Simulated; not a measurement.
# Ir₂P under pressure: fit and missing row

Ir₂P, Fm-3m, a = 5.533 Å. The structure is a COD entry; whether it is the stable form wasn't checked. The program: PBEsol, PAW, 420 eV, Γ-centred 14×14×14 mesh on 3 atoms, Gaussian smearing 0.10 eV; no spin polarisation. Cell and atoms are relaxed at each pressure, and no other structure is tried, so the rows at high pressure may lie past a change of phase.

```tsv
V (Å³/atom)	P (GPa)
?	89.97
12.493	49.99
13.169	25.00
13.614	12.00
13.933	4.04
14.068	0.99
14.113	0.00
14.160	-1.01
```

**Question.** Take V0 = 14.113 Å³/atom, fit the third-order Birch–Murnaghan form to the other rows, and predict the missing volume.

**Answer.** With the Eulerian strain f = ½[(V0/V)^(2/3) − 1] and y = P/[3f(1 + 2f)^(5/2)], the form is the line y = B0 + 1.5 B0 (B0′ − 4) f. Rows (f, y): 0.04234, 321.2; 0.02362, 314.4; 0.01214, 310.3; 0.00430, 306.5; 0.00107, 306.8; -0.00111, 305.0. Means f = 0.01373, y = 310.70; Σ(Δf)² = 0.001388, ΣΔfΔy = 0.5112; the slope is their ratio. y = 305.6 + 368.2 f GPa, so B0 = 305.6 GPa and B0′ = 4 + 2 × (368.2)/(3 × 305.6) = 4.80. P = 89.97 GPa is met at f = 0.06649 (y = 330.08), so V = V0 (1 + 2f)^(−3/2) = 11.703 Å³/atom. The run gave 11.698 Å³/atom, so the fit is 0.005 Å³/atom too high, a small miss on the scale of the series. The form still works here, 78 % of the fitted range beyond its end.

Spin–orbit coupling is left out, which can shift energies with elements as heavy as these.

Cost: 8 of the runs behind this (inputs of 3 atoms) needed 9.8 to 20 s of wall time each (median 18 s), on 1 to 4 threads of Arm Neoverse N1 or Arm Neoverse V2. For example: PBEsol cell relaxation, 11 s on 4 threads. Launch command of the longest: `dft run input.yaml --threads 1 --pin off --max-ram 2560MiB --backend cpu --events-out ev --progress --plain --runs-dir out`. The hosts were shared, and the program was a development build.
